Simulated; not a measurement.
# SiO2: a single-point run

Wanted: field gradients for SiO2.

Program: an electronic-structure code. Level of theory: DFT, PBE, plane-wave PAW, default files, scalar-relativistic. These are calculated values, not measurements.

### Step 1. Starting point

It takes space group Ia-3d (No. 230, cubic). The conventional cell has a = 10.131 Å, b = 10.131 Å, c = 10.131 Å, α = 90.00°, β = 90.00°, γ = 90.00°. Around Si (site symmetry -4) lie 4 O at 1.61 Å. O (site symmetry 2) has 2 Si at 1.61 Å as nearest neighbours.

Coordinates:

```cif
data_structure
_symmetry_space_group_name_H-M 'Ia-3d'
_symmetry_Int_Tables_number 230
_cell_length_a 10.1309
_cell_length_b 10.1309
_cell_length_c 10.1309
_cell_angle_alpha 90.000
_cell_angle_beta 90.000
_cell_angle_gamma 90.000
_cell_volume 1039.77
loop_
_atom_site_label
_atom_site_type_symbol
_atom_site_symmetry_multiplicity
_atom_site_Wyckoff_symbol
_atom_site_fract_x
_atom_site_fract_y
_atom_site_fract_z
_atom_site_occupancy
Si1 Si 24 d 0.75000 0.12500 0.00000 1
O1 O 48 g 0.37500 0.28227 0.03227 1
```

### Step 2. The calculation

File input.yaml:

```yaml
crystal:
  lattice:
    - [-5.0654257622, 5.0654257622, 5.0654257622]
    - [5.0654257622, -5.0654257622, 5.0654257622]
    - [5.0654257622, 5.0654257622, -5.0654257622]
  atoms:
    - { symbol: Si, position: [0.125, 0.75, 0.875] }
    - { symbol: Si, position: [0.75, 0.375, 0.625] }
    - { symbol: Si, position: [0.625, 0.375, 0.25] }
    - { symbol: Si, position: [0.75, 0.875, 0.125] }
    - { symbol: Si, position: [0.125, 0.875, 0.25] }
    - { symbol: Si, position: [0.25, 0.125, 0.875] }
    - { symbol: Si, position: [0.875, 0.125, 0.75] }
    - { symbol: Si, position: [0.375, 0.625, 0.75] }
    - { symbol: Si, position: [0.375, 0.25, 0.625] }
    - { symbol: Si, position: [0.875, 0.25, 0.125] }
    - { symbol: Si, position: [0.25, 0.625, 0.375] }
    - { symbol: Si, position: [0.625, 0.75, 0.375] }
    - { symbol: O, position: [0.31454686, 0.40727343, 0.65727343] }
    - { symbol: O, position: [0.34272657, 0.68545314, 0.59272657] }
    - { symbol: O, position: [0.25, 0.65727343, 0.84272657] }
    - { symbol: O, position: [0.40727343, 0.25, 0.09272657] }
    - { symbol: O, position: [0.15727343, 0.90727343, 0.81454686] }
    - { symbol: O, position: [0.25, 0.09272657, 0.40727343] }
    - { symbol: O, position: [0.59272657, 0.34272657, 0.68545314] }
    - { symbol: O, position: [0.15727343, 0.75, 0.34272657] }
    - { symbol: O, position: [0.90727343, 0.81454686, 0.15727343] }
    - { symbol: O, position: [0.40727343, 0.65727343, 0.31454686] }
    - { symbol: O, position: [0.75, 0.34272657, 0.15727343] }
    - { symbol: O, position: [0.59272657, 0.75, 0.90727343] }
    - { symbol: O, position: [0.65727343, 0.84272657, 0.25] }
    - { symbol: O, position: [0.34272657, 0.15727343, 0.75] }
    - { symbol: O, position: [0.90727343, 0.59272657, 0.75] }
    - { symbol: O, position: [0.65727343, 0.31454686, 0.40727343] }
    - { symbol: O, position: [0.09272657, 0.40727343, 0.25] }
    - { symbol: O, position: [0.09272657, 0.18545314, 0.84272657] }
    - { symbol: O, position: [0.75, 0.90727343, 0.59272657] }
    - { symbol: O, position: [0.84272657, 0.25, 0.65727343] }
    - { symbol: O, position: [0.18545314, 0.84272657, 0.09272657] }
    - { symbol: O, position: [0.81454686, 0.15727343, 0.90727343] }
    - { symbol: O, position: [0.84272657, 0.09272657, 0.18545314] }
    - { symbol: O, position: [0.68545314, 0.59272657, 0.34272657] }
kpoints:
  mp_grid: { grid: [4, 4, 4] }
scf:
  occupations: { method: fixed }
  max_iter: 80
hamiltonian:
  xc: pbe
  pseudopotentials: { kind: paw }
output:
  forces: true
  stress: true
  populations: true
  efg: { quadrupole_moments_barn: { O: -0.02558 }, contact_densities: true }
```

On the command line:

```console
$ dft run input.yaml --threads 1 --pin off --max-ram 2560MiB --backend cpu --events-out ev --progress --plain --runs-dir out
```

The log of the run:

```text
Warning: RAYON_NUM_THREADS=1 ignored (pool sized by the plan → 1); use --threads N
Engine: dft, aarch64-unknown-linux-gnu
Pseudopotentials: kind: paw
Pseudopotential: Si, paw, valence charge 4, recommended cutoff 420 eV (normal), Si.paw
Pseudopotential: O, paw, valence charge 6, recommended cutoff 420 eV (normal), O.paw
Functional definition: PBE
  parameter kappa = 0.804
  parameter beta = 0.06672455060314922
  exchange = pbe_x(kappa = kappa, mu = beta*pi^2/3)
  correlation = pbe_c(beta = beta)
Crystal: 36 atoms, lattice volume = 519.886 Å³
Basis set: ecut = 420 eV, 10149 PW (Γ), exchange–correlation on 120×120×120 points (8 copies of the dense FFT grid, shifted against one another)
Bands: 132, of which v1, the nominal top of the filled ones, is band 96 counted from 1 (95 counted from 0)
Symmetry: 48 space group operations
Space group: Ia-3d (ITA 230), of the structure as read, at distance tolerance 8.0e-5 Å
k-points: 8 of 64
Non-local potential: Si, projectors of the file, l = 0: 2, l = 1: 2, l = 2: 2
Non-local potential: O, projectors of the file, l = 0: 2, l = 1: 2, l = 2: 1
PAW form: soft (Blöchl's): semilocal exchange-correlation on the pseudo side does not see the compensation charge
PAW one-centre angular grid: Si, 110 points (default); XC on 64 Gauss nodes
PAW one-centre angular grid: O, 110 points (default); XC on 64 Gauss nodes
Initial density: superposition of atomic densities (neutral atoms: chi_scale 0, normalization atom), corrected by the library's trained network
Initial wavefunctions: pseudopotential atomic-orbital guess
Functional: x = pbe(κ = 0.804, μ = 0.2195149727645171), c = pbe(β = 0.06672455060314922)
SCF iter   1: F=—  HF=-21288.621169 eV  |F-HF|=—  |Δ(HF+E_count)|=         —  Δρ=1.38e-3  dr2=5.27e-3  ethr=1.77e-3  ⟨swp⟩=4.1  Hψ=4267  notcnv=0  defer=259
preconditioner: auto → Resta (q_TF=auto, 2.311 Å⁻¹)  ε∞=2.8  [insulator: Δε(μ)=5.813 eV  Ē_g=16.785 eV  n_scr=86 (ndim 8)  ℏωp=22.6 eV  f_vac=0.227  ε∞_Penn≈2.8]
SCF iter   2: F=—  HF=-21288.627979 eV  |F-HF|=—  |Δ(HF+E_count)|=   6.81e-3  Δρ=5.32e-4  dr2=4.02e-4  ethr=2.74e-6  ⟨swp⟩=2.4  Hψ=1877  notcnv=0  defer=265
SCF iter   3: F=—  HF=-21288.629900 eV  |F-HF|=—  |Δ(HF+E_count)|=   1.92e-3  Δρ=2.25e-4  dr2=1.01e-4  ethr=2.09e-7  ⟨swp⟩=2.0  Hψ=1405  notcnv=0  defer=265
SCF iter   4: F=—  HF=-21288.630392 eV  |F-HF|=—  |Δ(HF+E_count)|=   4.92e-4  Δρ=3.02e-5  dr2=4.48e-6  ethr=5.27e-8  ⟨swp⟩=2.0  Hψ=1597  notcnv=0  defer=265
SCF iter   5: F=—  HF=-21288.630252 eV  |F-HF|=—  |Δ(HF+E_count)|=   1.40e-4  Δρ=6.53e-6  dr2=3.31e-7  ethr=2.33e-9  ⟨swp⟩=2.1  Hψ=1445  notcnv=0  defer=252
SCF iter   6: F=-21288.630252 eV  HF=-21288.630252 eV  |F-HF|=1.84e-8  |Δ(HF+E_count)|=   3.78e-7  Δρ=1.51e-6  dr2=1.53e-8  ethr=5.21e-11  ⟨swp⟩=17.5  Hψ=7207  notcnv=0
SCF 1 converged in 6 iterations: F = -21288.630252 eV  dr2 = 1.53e-8
SCF converged after 6 iterations
Free energy (F): -21288.630252 eV
Harris-Foulkes:  -21288.630252 eV  (|F-HF|=1.84e-8)
Internal energy: -21288.630252 eV  (E = F + TS)
E sigma→0 (E₀):  -21288.630252 eV
Fermi energy:    1.171241 eV
--- Per-component energies (eV) ---
  E_band       = -1068.128282
  E_kinetic    = 4838.360234
  E_local      = -13607.700327  (includes V_loc(G=0)·N_el)
  E_nonlocal   = 1444.442711
  E_hartree    = 5012.369379
  E_xc         = -2452.090376
  E_vxc        = -2846.203075  (∫ρ·V_xc dr)
  E_paw        = -9977.423457  (= ΣΔE_a)
  E_vpaw       = -921.825642  (= ΣTr[D̂ρ^β])
  E_aug_tail   = 0.062899  (compensation charges beyond the density's cutoff)
  E_ewald      = -6546.651316
  E_smearing   = -0.000000  (= −TS)
  E_closure    = -0.000000  (closes the sum)
  Σ components = -21288.630252   (vs F -21288.630252, Δ=0.00e0)
--- Forces (eV/Å), atoms counted from 1 ---
  atom   1  Si     0.00000000     0.00000000     0.00000000
  atom   2  Si    -0.00000000     0.00000000     0.00000000
  atom   3  Si    -0.00000000     0.00000000     0.00000000
  atom   4  Si     0.00000000     0.00000000    -0.00000000
  atom   5  Si    -0.00000000     0.00000000     0.00000000
  atom   6  Si    -0.00000000    -0.00000000     0.00000000
  atom   7  Si     0.00000000    -0.00000000     0.00000000
  atom   8  Si    -0.00000000     0.00000000    -0.00000000
  atom   9  Si    -0.00000000     0.00000000     0.00000000
  atom  10  Si    -0.00000000    -0.00000000    -0.00000000
  atom  11  Si    -0.00000000    -0.00000000    -0.00000000
  atom  12  Si     0.00000000     0.00000000    -0.00000000
  atom  13  O     -0.00000000    -0.18890774    -0.18890774
  atom  14  O      0.18890774     0.00000000     0.18890774
  atom  15  O      0.00000000     0.18890774    -0.18890774
  atom  16  O      0.18890774    -0.00000000    -0.18890774
  atom  17  O     -0.18890774    -0.18890774     0.00000000
  atom  18  O     -0.00000000    -0.18890774     0.18890774
  atom  19  O      0.18890774     0.18890774     0.00000000
  atom  20  O      0.18890774    -0.00000000    -0.18890774
  atom  21  O     -0.18890774    -0.00000000    -0.18890774
  atom  22  O     -0.18890774    -0.18890774    -0.00000000
  atom  23  O     -0.00000000    -0.18890774     0.18890774
  atom  24  O     -0.18890774     0.00000000     0.18890774
  atom  25  O      0.18890774    -0.18890774    -0.00000000
  atom  26  O     -0.18890774     0.18890774     0.00000000
  atom  27  O      0.18890774    -0.18890774     0.00000000
  atom  28  O     -0.18890774    -0.00000000    -0.18890774
  atom  29  O     -0.18890774     0.18890774    -0.00000000
  atom  30  O      0.18890774    -0.00000000     0.18890774
  atom  31  O      0.00000000     0.18890774    -0.18890774
  atom  32  O     -0.18890774     0.00000000     0.18890774
  atom  33  O      0.00000000     0.18890774     0.18890774
  atom  34  O     -0.00000000    -0.18890774    -0.18890774
  atom  35  O      0.18890774     0.18890774    -0.00000000
  atom  36  O      0.00000000     0.18890774     0.18890774
  max |Σ_I F_I| component: 1.67e-16 eV/Å
--- Stress (GPa, compression-positive) ---
        4.657714      -0.000000       0.000000
        0.000000       4.657714      -0.000000
        0.000000      -0.000000       4.657714
  P = ⅓ Tr σ = 4.6577 GPa (46.577 kbar)
--- PAW observables at the nuclei: V_zz in 10²¹ V/m², potentials from the cell's mean, atoms counted from 1 ---
  atom   1  Si V_zz =    +0.821693   η = 0.0000   by run symmetry: allowed
            electrostatic potential = -1353.640217 V   contact ρ = 12801.042150 e/Å³
  atom   2  Si V_zz =    +0.821693   η = 0.0000   by run symmetry: allowed
            electrostatic potential = -1353.640217 V   contact ρ = 12801.042150 e/Å³
  atom   3  Si V_zz =    +0.821693   η = 0.0000   by run symmetry: allowed
            electrostatic potential = -1353.640217 V   contact ρ = 12801.042150 e/Å³
  atom   4  Si V_zz =    +0.821693   η = 0.0000   by run symmetry: allowed
            electrostatic potential = -1353.640217 V   contact ρ = 12801.042150 e/Å³
  atom   5  Si V_zz =    +0.821693   η = 0.0000   by run symmetry: allowed
            electrostatic potential = -1353.640217 V   contact ρ = 12801.042150 e/Å³
  atom   6  Si V_zz =    +0.821693   η = 0.0000   by run symmetry: allowed
            electrostatic potential = -1353.640217 V   contact ρ = 12801.042150 e/Å³
  atom   7  Si V_zz =    +0.821693   η = 0.0000   by run symmetry: allowed
            electrostatic potential = -1353.640217 V   contact ρ = 12801.042150 e/Å³
  atom   8  Si V_zz =    +0.821693   η = 0.0000   by run symmetry: allowed
            electrostatic potential = -1353.640217 V   contact ρ = 12801.042150 e/Å³
  atom   9  Si V_zz =    +0.821693   η = 0.0000   by run symmetry: allowed
            electrostatic potential = -1353.640217 V   contact ρ = 12801.042150 e/Å³
  atom  10  Si V_zz =    +0.821693   η = 0.0000   by run symmetry: allowed
            electrostatic potential = -1353.640217 V   contact ρ = 12801.042150 e/Å³
  atom  11  Si V_zz =    +0.821693   η = 0.0000   by run symmetry: allowed
            electrostatic potential = -1353.640217 V   contact ρ = 12801.042150 e/Å³
  atom  12  Si V_zz =    +0.821693   η = 0.0000   by run symmetry: allowed
            electrostatic potential = -1353.640217 V   contact ρ = 12801.042150 e/Å³
  atom  13  O  V_zz =    +9.491048   η = 0.0957   by run symmetry: allowed   C_q = -5.8704 MHz
            electrostatic potential = -617.982220 V   contact ρ = 2153.345932 e/Å³
  atom  14  O  V_zz =    +9.491048   η = 0.0957   by run symmetry: allowed   C_q = -5.8704 MHz
            electrostatic potential = -617.982220 V   contact ρ = 2153.345932 e/Å³
  atom  15  O  V_zz =    +9.491048   η = 0.0957   by run symmetry: allowed   C_q = -5.8704 MHz
            electrostatic potential = -617.982220 V   contact ρ = 2153.345932 e/Å³
  atom  16  O  V_zz =    +9.491048   η = 0.0957   by run symmetry: allowed   C_q = -5.8704 MHz
            electrostatic potential = -617.982220 V   contact ρ = 2153.345932 e/Å³
  atom  17  O  V_zz =    +9.491048   η = 0.0957   by run symmetry: allowed   C_q = -5.8704 MHz
            electrostatic potential = -617.982220 V   contact ρ = 2153.345932 e/Å³
  atom  18  O  V_zz =    +9.491048   η = 0.0957   by run symmetry: allowed   C_q = -5.8704 MHz
            electrostatic potential = -617.982220 V   contact ρ = 2153.345932 e/Å³
  atom  19  O  V_zz =    +9.491048   η = 0.0957   by run symmetry: allowed   C_q = -5.8704 MHz
            electrostatic potential = -617.982220 V   contact ρ = 2153.345932 e/Å³
  atom  20  O  V_zz =    +9.491048   η = 0.0957   by run symmetry: allowed   C_q = -5.8704 MHz
            electrostatic potential = -617.982220 V   contact ρ = 2153.345932 e/Å³
  atom  21  O  V_zz =    +9.491048   η = 0.0957   by run symmetry: allowed   C_q = -5.8704 MHz
            electrostatic potential = -617.982220 V   contact ρ = 2153.345932 e/Å³
  atom  22  O  V_zz =    +9.491048   η = 0.0957   by run symmetry: allowed   C_q = -5.8704 MHz
            electrostatic potential = -617.982220 V   contact ρ = 2153.345932 e/Å³
  atom  23  O  V_zz =    +9.491048   η = 0.0957   by run symmetry: allowed   C_q = -5.8704 MHz
            electrostatic potential = -617.982220 V   contact ρ = 2153.345932 e/Å³
  atom  24  O  V_zz =    +9.491048   η = 0.0957   by run symmetry: allowed   C_q = -5.8704 MHz
            electrostatic potential = -617.982220 V   contact ρ = 2153.345932 e/Å³
  atom  25  O  V_zz =    +9.491048   η = 0.0957   by run symmetry: allowed   C_q = -5.8704 MHz
            electrostatic potential = -617.982220 V   contact ρ = 2153.345932 e/Å³
  atom  26  O  V_zz =    +9.491048   η = 0.0957   by run symmetry: allowed   C_q = -5.8704 MHz
            electrostatic potential = -617.982220 V   contact ρ = 2153.345932 e/Å³
  atom  27  O  V_zz =    +9.491048   η = 0.0957   by run symmetry: allowed   C_q = -5.8704 MHz
            electrostatic potential = -617.982220 V   contact ρ = 2153.345932 e/Å³
  atom  28  O  V_zz =    +9.491048   η = 0.0957   by run symmetry: allowed   C_q = -5.8704 MHz
            electrostatic potential = -617.982220 V   contact ρ = 2153.345932 e/Å³
  atom  29  O  V_zz =    +9.491048   η = 0.0957   by run symmetry: allowed   C_q = -5.8704 MHz
            electrostatic potential = -617.982220 V   contact ρ = 2153.345932 e/Å³
  atom  30  O  V_zz =    +9.491048   η = 0.0957   by run symmetry: allowed   C_q = -5.8704 MHz
            electrostatic potential = -617.982220 V   contact ρ = 2153.345932 e/Å³
  atom  31  O  V_zz =    +9.491048   η = 0.0957   by run symmetry: allowed   C_q = -5.8704 MHz
            electrostatic potential = -617.982220 V   contact ρ = 2153.345932 e/Å³
  atom  32  O  V_zz =    +9.491048   η = 0.0957   by run symmetry: allowed   C_q = -5.8704 MHz
            electrostatic potential = -617.982220 V   contact ρ = 2153.345932 e/Å³
  atom  33  O  V_zz =    +9.491048   η = 0.0957   by run symmetry: allowed   C_q = -5.8704 MHz
            electrostatic potential = -617.982220 V   contact ρ = 2153.345932 e/Å³
  atom  34  O  V_zz =    +9.491048   η = 0.0957   by run symmetry: allowed   C_q = -5.8704 MHz
            electrostatic potential = -617.982220 V   contact ρ = 2153.345932 e/Å³
  atom  35  O  V_zz =    +9.491048   η = 0.0957   by run symmetry: allowed   C_q = -5.8704 MHz
            electrostatic potential = -617.982220 V   contact ρ = 2153.345932 e/Å³
  atom  36  O  V_zz =    +9.491048   η = 0.0957   by run symmetry: allowed   C_q = -5.8704 MHz
            electrostatic potential = -617.982220 V   contact ρ = 2153.345932 e/Å³
--- Band table (eV; the first three rows and the last of 8) ---
  k-point 0: bands = ["-18.0781", "-17.5961", "-17.5961", "-17.1929", "-17.1929", "-17.1929", "-17.1683", "-17.1683", "-17.1683", "-16.5668", "-16.5668", "-16.0384", "-16.0384", "-16.0384", "-16.0144", "-16.0144", "-16.0144", "-15.9926", "-15.9746", "-15.9746", "-15.9746", "-15.9610", "-15.9610", "-15.9610", "-8.2293", "-7.2881", "-7.2881", "-5.9490", "-5.9490", "-5.9490", "-5.8762", "-5.8762", "-5.8762", "-5.4270", "-5.4270", "-4.4653", "-4.2713", "-4.2713", "-4.2713", "-4.0949", "-4.0949", "-4.0949", "-3.7795", "-3.7795", "-3.7795", "-3.4742", "-3.4742", "-3.4742", "-2.0015", "-2.0015", "-2.0015", "-1.5802", "-1.5802", "-1.5802", "-1.2506", "-1.2506", "-1.2349", "-1.2349", "-1.2339", "-0.9390", "-0.9390", "-0.9390", "-0.9227", "-0.9227", "-0.9227", "-0.7864", "-0.6610", "-0.6610", "-0.6610", "-0.5784", "-0.4469", "-0.4469", "-0.4469", "-0.4146", "-0.4146", "-0.4146", "0.0736", "0.0736", "0.0736", "0.1647", "0.1647", "0.2837", "0.3240", "0.3240", "0.5614", "0.5614", "0.5614", "0.8081", "0.8081", "0.8081", "1.1186", "1.1186", "1.1186", "1.1626", "1.1626", "1.1626", "6.9972", "9.7909", "9.7909", "9.9919", "9.9919", "9.9919", "10.0171", "10.0171", "10.0171", "10.4484", "10.4974", "10.4974", "10.4974", "10.6595", "11.1589", "11.1589", "11.1589", "11.4019", "11.4019", "11.4952", "11.4952", "11.4952", "11.5767", "11.5767", "11.5767", "11.5769", "11.5769", "11.5769", "11.6099", "12.6077", "12.6077", "12.6077", "12.7228", "12.7228", "13.2198", "13.2198"]
[... 3 lines left out ...]
--- Löwdin populations: 36 sites ---
  site symbol       q [e]
     0     Si      2.1901
     1     Si      2.1901
     2     Si      2.1901
     3     Si      2.1901
     4     Si      2.1901
     5     Si      2.1901
     6     Si      2.1901
     7     Si      2.1901
     8     Si      2.1901
     9     Si      2.1901
    10     Si      2.1901
    11     Si      2.1901
    12      O      6.7960
    13      O      6.7960
    14      O      6.7960
    15      O      6.7960
    16      O      6.7960
    17      O      6.7960
    18      O      6.7960
    19      O      6.7960
    20      O      6.7960
    21      O      6.7960
    22      O      6.7960
    23      O      6.7960
    24      O      6.7960
    25      O      6.7960
    26      O      6.7960
    27      O      6.7960
    28      O      6.7960
    29      O      6.7960
    30      O      6.7960
    31      O      6.7960
    32      O      6.7960
    33      O      6.7960
    34      O      6.7960
    35      O      6.7960
  spilling = 0.013616 (of n_electrons = 192.000000)
```

It took 63 s on 1 thread of Arm Neoverse V1, shared host; peak memory 0.98 GiB.

### Step 3. Checking the result

The run converged and reported no error. Convergence says nothing about whether the input makes sense.

Fixed occupations are right only where a gap separates filled from empty bands at every k-point. This system has one (5.83 eV on the mesh), so they are sound here.

The occupations need no remedy; a run with other occupations serves as a check.

### Step 4. Second run, to compare

Other changes include scf.max_iter, output requests.

input.yaml: that of step 2 with these lines changed.

```diff
@@ -45,4 +45,3 @@
 scf:
-  occupations: { method: fixed }
-  max_iter: 80
+  occupations: { method: fermi_dirac, width: 0.02 }
 hamiltonian:
@@ -55 +54,5 @@
   efg: { quadrupole_moments_barn: { O: -0.02558 }, contact_densities: true }
+  write_density: true
+  write_potential: true
+  elf: true
+  volumetric_format: npy
```

On the command line:

```console
$ dft run input.yaml --threads 1 --pin off --max-ram 2560MiB --backend cpu --events-out ev --progress --plain --runs-dir out
```

From the output:

```text
[...]
Basis set: ecut = 420 eV, 10149 PW (Γ), exchange–correlation on 120×120×120 points (8 copies of the dense FFT grid, shifted against one another)
[...]
k-points: 8 of 64
[...]
SCF iter   1: F=—  HF=-21288.621780 eV  |F-HF|=—  |Δ(HF+E_count)|=         —  Δρ=1.37e-3  dr2=5.23e-3  ethr=1.77e-3  ⟨swp⟩=6.5  Hψ=5137  notcnv=0  defer=151
preconditioner: auto → Resta (q_TF=auto, 2.311 Å⁻¹)  ε∞=2.8  [insulator: Δε(μ)=5.813 eV  Ē_g=16.756 eV  σ=0.020 eV  W_gap=1.00  n_scr=86 (ndim 8)  ℏωp=22.6 eV  f_vac=0.227  D(μ)=0.00/eV (n_scr^D=0)  ε∞_Penn≈2.8]
SCF iter   2: F=—  HF=-21288.627971 eV  |F-HF|=—  |Δ(HF+E_count)|=   6.19e-3  Δρ=5.33e-4  dr2=4.02e-4  ethr=2.72e-6  ⟨swp⟩=2.2  Hψ=1898  notcnv=0  defer=248
[...]
SCF iter   5: F=—  HF=-21288.630252 eV  |F-HF|=—  |Δ(HF+E_count)|=   1.56e-4  Δρ=6.33e-6  dr2=3.05e-7  ethr=2.34e-9  ⟨swp⟩=2.0  Hψ=1362  notcnv=0  defer=248
SCF iter   6: F=-21288.630252 eV  HF=-21288.630252 eV  |F-HF|=1.69e-8  |Δ(HF+E_count)|=   3.47e-7  Δρ=1.39e-6  dr2=1.36e-8  ethr=5.21e-11  ⟨swp⟩=20.0  Hψ=9392  notcnv=0
[...]
SCF converged after 6 iterations
Free energy (F): -21288.630252 eV
[...]
E sigma→0 (E₀):  -21288.630252 eV
Fermi energy:    4.123349 eV
[...]
  P = ⅓ Tr σ = 4.6577 GPa (46.577 kbar)
[...]
```

Run time: 69 s. Hardware: 1 thread of Arm Neoverse V1, shared host; peak memory 0.98 GiB.

Like atoms gathered into sites:

```tsv
site	atoms	first shell	V_zz (10²¹ V/m²)	η	C_Q (MHz)
Si	1, 2, 3, 4, …	4 O at 1.61 Å	0.82	0.00	–
O	13, 14, 15, 16, …	2 Si at 1.61 Å, angle 149°	9.49	0.10	-5.87 (¹⁷O)
```

Conventions: |V_zz| ≥ |V_yy| ≥ |V_xx|, η = (V_xx − V_yy)/V_zz, C_Q = eQV_zz/h. Q values from Pyykkö, Mol. Phys. 116, 1328 (2018). A dash under C_Q marks elements without a common quadrupolar isotope.

| run | ending | energy change | pressure (GPa) | gap (eV) | force (eV/Å) | cycles | time |
| --- | --- | --- | --- | --- | --- | --- | --- |
| first try | converged | 0.0 meV/atom (σ→0) | 4.7 | 5.83 | 0.27 | 6 | 63 s |
| second try | converged | 0 | 4.7 | 5.83 | 0.27 | 6 | 69 s |

### Step 5. Results

```
                           quantity                                     value
                          first try                   converged, 6 SCF cycles
                 setting under test  occupations.method fixed, width left out
                         second try                   converged, 6 SCF cycles
energy (zero set by the potentials)                            -21288.6303 eV
                           pressure                                  4.66 GPa
                    gap on the mesh                                   5.83 eV
                      largest force                                0.267 eV/Å
               largest V_zz in size                     9.49 × 10²¹ V/m² at O
```

What this shows: Both runs end at the same energy: the doubtful setting did not spoil the result here. The largest force in the second run is 0.267 eV/Å, so the atoms are not at their relaxed places.

These are semilocal Kohn-Sham gaps, which aren't the measured quantity. Such gaps usually fall short of the measured ones.
